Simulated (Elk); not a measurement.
# CdS: near-edge spectrum at the S L2,3 edge

```
Cd S
1.0
     4.26117    0.00000    0.00000
    -2.13058    3.69028    0.00000
     0.00000    0.00000    5.80417
Cd S
1 1
Direct
  0.00000 0.00000 0.44269
  0.66667 0.33333 0.43431
```

Atoms are numbered in the order listed.

The cell is the one relaxed in the Materials Project (mp-2771569), not relaxed further here; entries there can be hypothetical.

Level of theory: DFT, PBE, all-electron APW+lo, Dirac cores, scalar-relativistic bands with second-variational spin-orbit coupling (Elk 11.2.3 with local patches).

Settings: a Γ-centred 8×8×5 k mesh, Fermi–Dirac smearing of 0.272 eV, R·Kmax = 8 on the mean sphere radius, lmax = 10, no spin polarisation; Elk's stock basis has no local orbital for empty d or f shells, so empty levels can lie too high; no run of a second program bears this one out, and levels, gaps and moments can depend on Elk's basis and start; second-variational spin–orbit splittings of p shells run somewhat low.

The S 2p shell is put among the bands by a local orbital, and Im ε is summed over dipole transitions between independent particles: no core hole and no many-body shifts, Lorentzian width 0.27 eV, then smoothed by a Gaussian of σ = 0.45 eV. The mean is that of the xx, yy and zz components. Energies count from the threshold (the core level to the lowest empty state), 150 eV on the Kohn–Sham scale; measured edges lie higher. Transitions from the deeper spin–orbit partner start 1.3 eV higher, and overlap the range shown. Heights depend on the basis. Peak positions grow less certain, by 1 to 2 eV, past some 12 eV over an onset, and fine ripples come from the finite k mesh.

Problem. Where do the distinct peaks (prominence of 5 units or more within the range shown) of the orientation-averaged spectrum lie (height, with the largest as 100)?

Solution. 11.7 eV (100).

Problem. Tabulate the spectrum, scaled to 100 at the maximum of the mean.

Solution. 
```tsv
E − threshold (eV)	mean	E ∥ x	E ∥ y	E ∥ z
-1.4	2	2	2	3
-0.8	3	3	3	4
-0.2	5	4	4	6
0.4	8	6	6	11
1.0	13	10	10	19
1.5	20	15	15	29
2.1	29	24	24	41
2.7	34	29	29	44
3.3	35	31	31	42
3.9	32	30	30	36
4.5	31	32	32	30
5.1	38	42	42	30
5.7	43	46	46	35
6.3	46	49	49	41
6.9	49	52	52	43
7.5	51	52	52	48
8.1	56	56	56	57
8.7	64	63	63	65
9.3	74	72	72	77
9.8	79	77	77	84
10.4	82	80	80	86
11.0	91	90	90	93
11.6	100	100	100	99
12.2	98	100	100	95
12.8	97	98	98	94
13.4	89	91	91	87
14.0	81	82	82	80
14.6	80	80	80	80
15.2	81	81	81	82
15.8	82	81	81	82
16.4	79	80	80	77
17.0	75	78	78	70
17.6	73	76	76	67
```

Run time: the Elk run behind this (2 atoms in its input) took 16 min of wall time on one thread (processor not recorded).
